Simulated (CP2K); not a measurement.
# SnTe: equation of state with LDA

SnTe:

```
Te Sn
1.0
     5.10693    0.00000    0.00000
     2.55347    4.42273    0.00000
     2.55347    1.47424    4.16979
Te Sn
1 1
Direct
  0.25000 0.25000 0.25000
  0.00000 0.00000 0.00000
```

Measurements of this composition are mostly on another form, of space group No. 225.

- Program: CP2K 2026.2
- Task: equation of state
- Functional: LDA
- Potentials or basis: GTH_POTENTIALS Te GTH-PADE-q6, Sn GTH-PADE-q4; TZVP-MOLOPT-PBE-GTH basis
- Density cutoff: 6123 eV
- k mesh: 7 × 7 × 7
- Occupations: fermi-dirac, width 0.01 eV
- Spin: no spin polarisation
- SCF solver: diagonalisation with k points
- Quickstep method: GPW
- EPS_DEFAULT: 1.0E-9
- EPS_SCF: 1.0E-6
- MAX_SCF: 100
- SCF_GUESS: ATOMIC
- k points reduced by the point group: yes
- Mesh centred on Gamma: yes
- CHOLESKY: OFF
- EPS_EIGVAL: 1.0E-7
- MIXING METHOD: BROYDEN_MIXING
- MIXING ALPHA: 0.4
- NBUFFER: 8
- NGRIDS: 5
- Basis sets: Te TZVP-MOLOPT-PBE-GTH-q6, Sn TZVP-MOLOPT-PBE-GTH-q4
- Potentials: Te GTH-PADE-q6 of GTH_POTENTIALS, Sn GTH-PADE-q4 of GTH_POTENTIALS
- ADDED_MOS: [10]
- REL_CUTOFF (Ry): 60 Ry
- MIXING BETA (1/bohr): 1.5 1/bohr
- CUTOFF of the grids: 450 Ry

| Quantity | Value |
| --- | --- |
| Equilibrium volume | 43.50 Å³/atom (rough: see the caveat) |
| Bulk modulus | 28 GPa (rough) |

Energy against volume, from the lowest point:
```tsv
volume (Å³/atom)	energy (meV/atom)
44.265	0.00
45.207	4.40
46.149	11.77
47.091	21.79
48.033	34.25
48.974	48.84
49.916	65.38
```

All runs of the series together: 49 s on 1 thread of Arm Neoverse V2 (shared host).

Caveat: the minimum lies near or beyond the end of the volumes run; the basis of atomic orbitals isn't converged, which shifts pressures, moduli and gaps. The run has no spin-orbit coupling, so splittings on Te are missing.
